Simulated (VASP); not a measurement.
# AlP under changes of volume

One of the cells (20.069 Å³/atom); the others are scaled copies at fixed shape and fractional positions:

```
CELL_PARAMETERS angstrom
0.00000 2.71752 2.71752
2.71752 0.00000 2.71752
2.71752 2.71752 0.00000
ATOMIC_POSITIONS crystal
P 0.75000 0.75000 0.75000
Al 0.00000 0.00000 0.00000
```

```yaml
Program: VASP 6.6.1
Functional: LDA
Potentials_or_basis: VASP PAW LDA potentials, release 64 (P, Al)
Cutoff: 520 eV
k_mesh: 8 × 8 × 8
Occupations: gaussian, width 0.02 eV
Spin: no spin polarisation
```

```tsv
volume (Å³/atom)	energy over the lowest point (meV/atom)	pressure (GPa)	gap on the mesh (eV)
19.266	?	?	?
19.667	2.38	1.9	1.38
20.069	0.00	0.0	1.42
20.470	2.14	-1.7	1.45
20.871	8.36	-3.2	1.49
```

Task: What does the run at 19.266 Å³/atom give?

Result: Energy over the lowest point 9.77 meV/atom; pressure 4.0 GPa; gap on the mesh 1.33 eV.

Worked out: A Birch-Murnaghan fit of order 2 (a polynomial in V^(-2/3)) to the other rows has its minimum at 20.07 Å³/atom with B0 = V·E''(V) = 90 GPa. It gives 9.74 meV/atom at 19.266 Å³/atom, against the run's 9.77, and -dE/dV = 4.0 GPa, against 4.0. A straight line through the other rows of the gap, of slope 1.82 eV per unit of ln V, extrapolates to 1.34 eV, against the run's 1.33.

Energies are extrapolated to zero smearing.

A mesh can miss the band edges.

Run times: 3 timed runs behind this (LDA equation of state; inputs of 2 atoms) needed 5.1 to 6.7 s of wall time each, on one MPI rank of Intel Xeon Platinum 8488C (Sapphire Rapids). Launch command: `mpirun -np 1 vasp_std > vasp.out`. The hosts were shared, so the times are rough.
